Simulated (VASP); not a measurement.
# Sr3SnO (Pm-3m) in VASP: further runs

The runs below take Sr3SnO through relaxation of cell and atoms, with RPBE, revPBE, BLYP.

Everything below comes from runs of VASP 6.6.1. Logs are shortened: lines on timing, memory, paths and dates and some standing lists are left out, and cuts for length are marked.

### 1 Starting point

It takes space group Pm-3m (No. 221, cubic). The conventional cell has a = 5.120 Å, b = 5.120 Å, c = 5.120 Å, α = 90.00°, β = 90.00°, γ = 90.00°. Sn (site symmetry m-3m) is surrounded by 12 Sr at 3.62 Å. Around Sr (site symmetry 4/mmm) lie 2 O at 2.56 Å. Around O (site symmetry m-3m) lie 6 Sr at 2.56 Å.

### 2 Relaxation of cell and atoms, RPBE

INCAR reads:

```
SYSTEM = Sr3SnO
ALGO = Normal
EDIFF = 1E-6
EDIFFG = -0.005
ENCUT = 600
GGA = RP
IBRION = 2
ISIF = 3
ISMEAR = -1
LASPH = .TRUE.
LCHARG = .FALSE.
LREAL = .FALSE.
LWAVE = .FALSE.
NELM = 60
NSW = 40
PREC = Accurate
SIGMA = 0.05
```

KPOINTS reads:

```
k-points
0
G
  5 5 5
  0 0 0
```

POSCAR reads:

```
Sr3SnO
1.0
    5.1200000000      0.0000000000      0.0000000000
    0.0000000000      5.1200000000      0.0000000000
    0.0000000000      0.0000000000      5.1200000000
Sn Sr O
1 3 1
Direct
    0.0000000000      0.0000000000      0.0000000000
    0.5000000000      0.5000000000      0.0000000000
    0.5000000000      0.0000000000      0.5000000000
    0.0000000000      0.5000000000      0.5000000000
    0.5000000000      0.5000000000      0.5000000000
```

Potentials or basis: VASP PAW PBE potentials, release 64 (Sn_d, Sr_sv, O).

Started as:

```console
> cat potpaw_PBE.64/Sn_d/POTCAR potpaw_PBE.64/Sr_sv/POTCAR potpaw_PBE.64/O/POTCAR > POTCAR
> mpirun -np 1 vasp_std > vasp.out
```

OUTCAR:

```text
SYSTEM = Sr3SnO
   EDIFF = 1E-6
   EDIFFG = -0.005
   ENCUT = 600
   GGA = RP
   IBRION = 2
   ISIF = 3
   ISMEAR = -1
   LASPH = .TRUE.
   LREAL = .FALSE.
   NELM = 60
   NSW = 40
   PREC = Accurate

 ion  position               nearest neighbor table
   1  0.000  0.000  0.000-   2 3.62   3 3.62   4 3.62   3 3.62   4 3.62   2 3.62   4 3.62   4 3.62
                             2 3.62   3 3.62   3 3.62   2 3.62
   2  0.500  0.500  0.000-   5 2.56   5 2.56   4 3.62   1 3.62   3 3.62   4 3.62   3 3.62   1 3.62
                             3 3.62   3 3.62   1 3.62   4 3.62   4 3.62   1 3.62
   3  0.500  0.000  0.500-   5 2.56   5 2.56   4 3.62   1 3.62   1 3.62   2 3.62   2 3.62   4 3.62
                             2 3.62   2 3.62   1 3.62   4 3.62   1 3.62   4 3.62
   4  0.000  0.500  0.500-   5 2.56   5 2.56   3 3.62   1 3.62   1 3.62   2 3.62   1 3.62   3 3.62
                             1 3.62   2 3.62   3 3.62   2 3.62   2 3.62   3 3.62
   5  0.500  0.500  0.500-   2 2.56   3 2.56   4 2.56   2 2.56   3 2.56   4 2.56

  LATTYP: Found a simple cubic cell.
 ALAT       =     5.1200000000

  Lattice vectors:

 A1 = (   5.1200000000,   0.0000000000,   0.0000000000)
 A2 = (   0.0000000000,   5.1200000000,   0.0000000000)
 A3 = (   0.0000000000,   0.0000000000,   5.1200000000)

Analysis of symmetry for initial positions (statically):
=====================================================================
 Subroutine PRICEL returns:
 Original cell was already a primitive cell.

 Routine SETGRP: Setting up the symmetry group for a
 simple cubic supercell.

 Subroutine GETGRP returns: Found 48 space group operations
 (whereof 48 operations were pure point group operations)
 out of a pool of 48 trial point group operations.

The static configuration has the point symmetry O_h .

Analysis of symmetry for dynamics (positions and initial velocities):
=====================================================================
 Subroutine PRICEL returns:
 Original cell was already a primitive cell.

 Routine SETGRP: Setting up the symmetry group for a
 simple cubic supercell.

 Subroutine GETGRP returns: Found 48 space group operations
 (whereof 48 operations were pure point group operations)
 out of a pool of 48 trial point group operations.

The dynamic configuration has the point symmetry O_h .

 Subroutine INISYM returns: Found 48 space group operations
 (whereof 48 operations are pure point group operations),
 and found     1 'primitive' translations

----------------------------------------------------------------------------------------

                                     Primitive cell

  volume of cell :     134.2177

  direct lattice vectors                    reciprocal lattice vectors
     5.120000000  0.000000000  0.000000000     0.195312500  0.000000000  0.000000000
     0.000000000  5.120000000  0.000000000     0.000000000  0.195312500  0.000000000
     0.000000000  0.000000000  5.120000000     0.000000000  0.000000000  0.195312500

  length of vectors
     5.120000000  5.120000000  5.120000000     0.195312500  0.195312500  0.195312500

  position of ions in fractional coordinates (direct lattice)
     0.000000000  0.000000000  0.000000000
     0.500000000  0.500000000  0.000000000
     0.500000000  0.000000000  0.500000000
     0.000000000  0.500000000  0.500000000
     0.500000000  0.500000000  0.500000000

  ion indices of the primitive-cell ions
   primitive index   ion index
                 1           1
                 2           2
                 3           3
                 4           4
                 5           5

----------------------------------------------------------------------------------------

 KPOINTS: k-points

Automatic generation of k-mesh.
 Grid dimensions read from file:
 generate k-points for:    5    5    5

 Generating k-lattice:

  Cartesian coordinates                     Fractional coordinates (reciprocal lattice)
     0.039062500  0.000000000  0.000000000     0.200000000  0.000000000  0.000000000
     0.000000000  0.039062500  0.000000000     0.000000000  0.200000000  0.000000000
     0.000000000  0.000000000  0.039062500     0.000000000  0.000000000  0.200000000

  Length of vectors
     0.039062500  0.039062500  0.039062500

  Shift w.r.t. Gamma in fractional coordinates (k-lattice)
     0.000000000  0.000000000  0.000000000

 Subroutine IBZKPT returns following result:
 ===========================================

 Found     10 irreducible k-points:

 Following reciprocal coordinates:
            Coordinates               Weight
  0.000000  0.000000  0.000000      1.000000
  0.200000  0.000000  0.000000      6.000000
  0.400000  0.000000  0.000000      6.000000
  0.200000  0.200000  0.000000     12.000000
  0.400000  0.200000  0.000000     24.000000
  0.400000  0.400000  0.000000     12.000000
  0.200000  0.200000  0.200000      8.000000
  0.400000  0.200000  0.200000     24.000000
  0.400000  0.400000  0.200000     24.000000
  0.400000  0.400000  0.400000      8.000000
   k-points           NKPTS =     10   k-points in BZ     NKDIM =     10   number of bands    NBANDS=     30
   number of dos      NEDOS =    301   number of ions     NIONS =      5
   total plane-waves  NPLWV =  74088
   dimension x,y,z NGX =    42 NGY =   42 NGZ =   42
   dimension x,y,z NGXF=    84 NGYF=   84 NGZF=   84
   ions per type =               1   3   1
   NGX,Y,Z   is equivalent  to a cutoff of  13.64, 13.64, 13.64 a.u.
   NGXF,Y,Z  is equivalent  to a cutoff of  27.27, 27.27, 27.27 a.u.
 SYSTEM =  Sr3SnO
   PREC   = accura    normal or accurate (medium, high low for compatibility)
   ISTART =      0    job   : 0-new  1-cont  2-samecut
   ICHARG =      2    charge: 1-file 2-atom 10-const
   ISPIN  =      1    spin polarized calculation?
   LNONCOLLINEAR =      F non collinear calculations
   LSORBIT =      F    spin-orbit coupling
   LASPH  =      T    aspherical Exc in radial PAW
   ENCUT  =  600.0 eV  44.10 Ry    6.64 a.u.  10.23 10.23 10.23*2*pi/ulx,y,z
   NELM   =     60;   NELMIN=  2; NELMDL= -5     # of ELM steps
   EDIFF  = 0.1E-05   stopping-criterion for ELM
   LREAL  =      F    real-space projection
   EDIFFG = -.5E-02   stopping-criterion for IOM
   NSW    =     40    number of steps for IOM
   IBRION =      2    ionic relax: 0-MD 1-quasi-New 2-CG
   NFREE  =      1    steps in history (QN), initial steepest desc. (CG)
   ISIF   =      3    stress and relaxation
   ISYM   =      2    0-nonsym 1-usesym 2-fastsym
   POTIM  = 0.5000    time-step for ionic-motion
   TEBEG  =    0.0;   TEEND  =   0.0 temperature during run
   PSTRESS=    0.0 pullay stress
   NELECT =      50.0000    total number of electrons
   NUPDOWN=      -1.0000    fix difference up-down
   EMIN   =  10.00;   EMAX   =-10.00  energy-range for DOS
   EFERMI =   0.00;   METHOD = LEGACY
   ISMEAR =    -1;   SIGMA  =   0.05  broadening in eV -4-tet -1-fermi 0-gaus
   EFERMI_NEDOS =   21; number of points for ismear=-14 and -15
   IALGO  =     38    algorithm
   IMIX   =      4    mixing-type and parameters
     AMIX     =   0.40;   BMIX     =  1.00
     AMIX_MAG =   1.60;   BMIX_MAG =  1.00
  volume/ion in A,a.u.               =      26.84       181.15
  Fermi-wavevector in a.u.,A,eV,Ry     =   1.177954  2.226010 18.879102  1.387575
  Thomas-Fermi vector in A             =   2.314291
   LORBIT       =      0    0 simple, 1 ext, 2 COOP (PROOUT), +10 PAW based schemes
   GGA     = RP    functional components
   LHFCALC =     F    Hartree Fock is set to
   AEXX    =    0.0000 exact exchange contribution
   IVDW    =     0    specifies the selected vdW correction
   LEPSILON=     F    determine dielectric tensor
   LRPA    =     F    only Hartree local field effects (RPA)
 conjugate gradient relaxation of ions
 non-spin polarized calculation
  energy-cutoff  :      600.00
  volume of cell :      134.22
 maximum number of plane-waves:      4505
 NGX is ok and might be reduce to    42
   NGX = 21   NGY = 21   NGZ = 21

--------------------------------------- Ionic step        1  -------------------------------------------

 number of electron      49.9999987 magnetization

 Free energy of the ion-electron system (eV)
  ---------------------------------------------------
  ext. energy  EPLUGINS =         0.00000000
  ---------------------------------------------------
  free energy    TOTEN  =       -19.62459272 eV

  energy without entropy =      -19.62209602  energy(sigma->0) =      -19.62334437

------------------------ aborting loop because EDIFF is reached ----------------------------------------

  FORCE on cell =-STRESS in cart. coord.  units (eV):
  Direction    XX          YY          ZZ          XY          YZ          ZX
  --------------------------------------------------------------------------------------
  -------------------------------------------------------------------------------------
  Total        2.8999941      2.8999941      2.8999941     -0.0000000      0.0000000      0.0000000
  in kB       34.6176680     34.6176680     34.6176680     -0.0000000      0.0000000      0.0000000
  external PRESSURE =      34.6176680 kB  Pullay stress =       0.0000000 kB
[... 24 lines left out ...]
  energy  without entropy=      -19.6220960237  energy(sigma->0) =      -19.62334437

--------------------------------------- Ionic step        2  -------------------------------------------

 number of electron      50.0000007 magnetization

 E-fermi :   4.0902     XC(G=0):  -8.8512

 val. band max:        4.0152494661   @ k =   0.0000   0.0000   0.0000
 cond. band min:       4.1034720414   @ k =   0.0000   0.0000   0.0000
 fundamental gap:      0.0882225753
 Fermi energy:         4.0901884239

 k-point     1 :       0.0000    0.0000    0.0000
  band No.  band energies     occupation
      1     -32.0927      2.00000
      2     -32.0053      2.00000
      3     -32.0053      2.00000
      4     -16.4542      2.00000
      5     -16.4542      2.00000
      6     -16.4542      2.00000
[... 355 lines left out ...]
  energy  without entropy=      -19.7259914596  energy(sigma->0) =      -19.72735423

--------------------------------------- Ionic step        3  -------------------------------------------

 number of electron      50.0000003 magnetization

 Free energy of the ion-electron system (eV)
  ---------------------------------------------------
  ext. energy  EPLUGINS =         0.00000000
  ---------------------------------------------------
  free energy    TOTEN  =       -19.72985527 eV

  energy without entropy =      -19.72717558  energy(sigma->0) =      -19.72851542

 E-fermi :   4.1391     XC(G=0):  -8.8844

 val. band max:        4.0558254883   @ k =   0.0000   0.0000   0.0000
 cond. band min:       4.1561339201   @ k =   0.0000   0.0000   0.0000
 fundamental gap:      0.1003084318
 Fermi energy:         4.1390691474

 k-point     1 :       0.0000    0.0000    0.0000
  band No.  band energies     occupation
      1     -32.0276      2.00000
      2     -31.9371      2.00000
      3     -31.9371      2.00000
      4     -16.4036      2.00000
      5     -16.4036      2.00000
      6     -16.4036      2.00000
[... 351 lines left out ...]
  FREE ENERGIE OF THE ION-ELECTRON SYSTEM (eV)
  ---------------------------------------------------
  free  energy   TOTEN  =       -19.7298552674 eV

  energy  without entropy=      -19.7271755810  energy(sigma->0) =      -19.72851542

 reached required accuracy - stopping structural energy minimisation
```

It took 72 s on 1 thread of AMD EPYC 9R45 (Zen 5), shared host; peak memory 0.26 GiB.

Results:

- Free energy: -19.7299 eV
- Relaxed volume: 28.92 Å³/atom
- Relaxed cell: a = 5.249 Å, b = 5.249 Å, c = 5.249 Å, α = 90.00°, β = 90.00°, γ = 90.00°
- Space group after relaxing (to 0.05 Å): Pm-3m (No. 221)
- Energy gained by relaxing: 21.1 meV/atom
- Ionic steps: 3
- Pressure after relaxing: 0.0 GPa
- Band gap on the k mesh: none (metal or under the smearing width)

The path:
| step | energy change (eV) | largest force (eV/Å) | pressure (GPa) | volume (Å³) |
| --- | --- | --- | --- | --- |
| 1 | 0.0000 | 0.0000 | 3.46 | 134.22 |
| 2 | -0.1041 | 0.0000 | -0.31 | 145.80 |
| 3 | -0.1053 | 0.0000 | 0.01 | 144.61 |

Final structure:
```cif
data_structure
_symmetry_space_group_name_H-M 'P 1'
_symmetry_Int_Tables_number 1
_cell_length_a 5.2489
_cell_length_b 5.2489
_cell_length_c 5.2489
_cell_angle_alpha 90.000
_cell_angle_beta 90.000
_cell_angle_gamma 90.000
_cell_volume 144.61
loop_
_atom_site_label
_atom_site_type_symbol
_atom_site_fract_x
_atom_site_fract_y
_atom_site_fract_z
_atom_site_occupancy
Sn1 Sn 0.00000 0.00000 0.00000 1
Sr1 Sr 0.50000 0.50000 0.00000 1
Sr2 Sr 0.50000 0.00000 0.50000 1
Sr3 Sr 0.00000 0.50000 0.50000 1
O1 O 0.50000 0.50000 0.50000 1
```

Caveat: the PAW data sets were made with another functional, which shifts forces and pressure a little.

### 3 Relaxation of cell and atoms, revPBE

INCAR reads:

```
ALGO = Normal
EDIFF = 1E-6
EDIFFG = -0.02
ENCUT = 600
GGA = RE
IBRION = 2
ISIF = 3
ISMEAR = -1
LASPH = T
LCHARG = F
LREAL = F
LWAVE = F
NELM = 60
NSW = 40
PREC = Accurate
SIGMA = 0.05
```

KPOINTS reads:

```
k-points
0
Gamma
  5 5 5
```

POSCAR is that of step 2.

Potentials or basis: VASP PAW PBE potentials, release 64 (Sn_d, Sr_sv, O).

Started as:

```console
> cat potpaw_PBE.64/Sn_d/POTCAR potpaw_PBE.64/Sr_sv/POTCAR potpaw_PBE.64/O/POTCAR > POTCAR
> mpirun -np 1 vasp_std > vasp.out
```

It took 78 s on 1 thread of AMD EPYC 9R45 (Zen 5), shared host; peak memory 0.26 GiB.

It converged, with:

- Free energy: -19.9355 eV
- Relaxed volume: 28.62 Å³/atom
- Relaxed cell: a = 5.231 Å, b = 5.231 Å, c = 5.231 Å, α = 90.00°, β = 90.00°, γ = 90.00°
- Space group after relaxing (to 0.05 Å): Pm-3m (No. 221)
- Energy gained by relaxing: 15.7 meV/atom
- Ionic steps: 3
- Pressure after relaxing: 0.0 GPa
- Band gap on the k mesh: none (metal or under the smearing width)

The path:
```
step  energy change (eV)  largest force (eV/Å)  pressure (GPa)  volume (Å³)
   1              0.0000                0.0000            2.98       134.22
   2             -0.0773                0.0000           -0.29       144.16
   3             -0.0783                0.0000            0.00       143.10
```

Final structure:
```
Sn Sr O
1.0
     5.23055    0.00000    0.00000
     0.00000    5.23055    0.00000
     0.00000    0.00000    5.23055
Sn Sr O
1 3 1
Cartesian
  0.0000 0.0000 0.0000
  2.6153 2.6153 0.0000
  2.6153 0.0000 2.6153
  0.0000 2.6153 2.6153
  2.6153 2.6153 2.6153
```

Levels at points of the mesh, in eV from the Fermi level:
```
           k point  band 21  band 22  band 23  band 24  band 25  band 26  band 27  band 28  band 29  band 30
(0.00, 0.00, 0.00)    -3.43    -3.43    -0.10    -0.10     0.02     0.02     0.02     0.70     0.70     0.70
```

Caveat: the PAW data sets were made with another functional, which shifts forces and pressure a little. revPBE gives volumes clearly too large for solids.

(Part 1 of 2 ends here.)
